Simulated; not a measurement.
**MnGa$_{4}$: computed properties**

Level of theory: DFT PBE, scalar-relativistic, plane waves, PAW.

Settings: cutoff 420 eV, Γ-centred mesh 10×10×10 on the computed 5-atom cell, Gaussian smearing of 0.10 eV; collinear spin from starting moments 0.74 0 0 0 0 μB.

The structure is relaxed at this level of theory with its symmetry kept. Whether it is the stable form of this composition wasn't checked.

It takes space group Im-3m (No. 229, cubic). Conventional cell: a = 5.596 Å, b = 5.596 Å, c = 5.596 Å, α = 90.00°, β = 90.00°, γ = 90.00°. Mn (site symmetry m-3m) is surrounded by 8 Ga at 2.42 Å. Ga (site symmetry -3m) is surrounded by 2 Mn at 2.42 Å.

| Property | Result |
| --- | --- |
| Volume per atom | 17.53 Å³ |
| Formation energy from the elements' standard states (uncorrected) | -0.164 eV/atom |
| Kohn–Sham band gap | none (metal) |
| Density of states at the Fermi level | 1.91 states/eV per cell |
| Löwdin character within 0.5 eV of the Fermi level | Mn 3d 50 %, Ga 4p 45 % |
| Bader charges (e) | Mn (1 in the cell) -0.09, Ga (4 in the cell) 0.02 |
| Total moment | 0.61 μB per cell |
| Site moments (μB; atoms counted from 1 over the whole cell) | Mn (atom 1) 0.67 |

Only parallel moments were tried here.

Only this magnetic start was tried.

Timing: 3 timed runs behind this (inputs of 4 to 29 atoms) needed 28 s to 2.1 min of wall time each, on 1 to 10 threads of Intel Xeon Platinum 8259CL (Skylake/Cascade Lake) or Intel Xeon at 2.7 GHz (where recorded). Some hosts were shared, so the times are rough. The program was a development build.
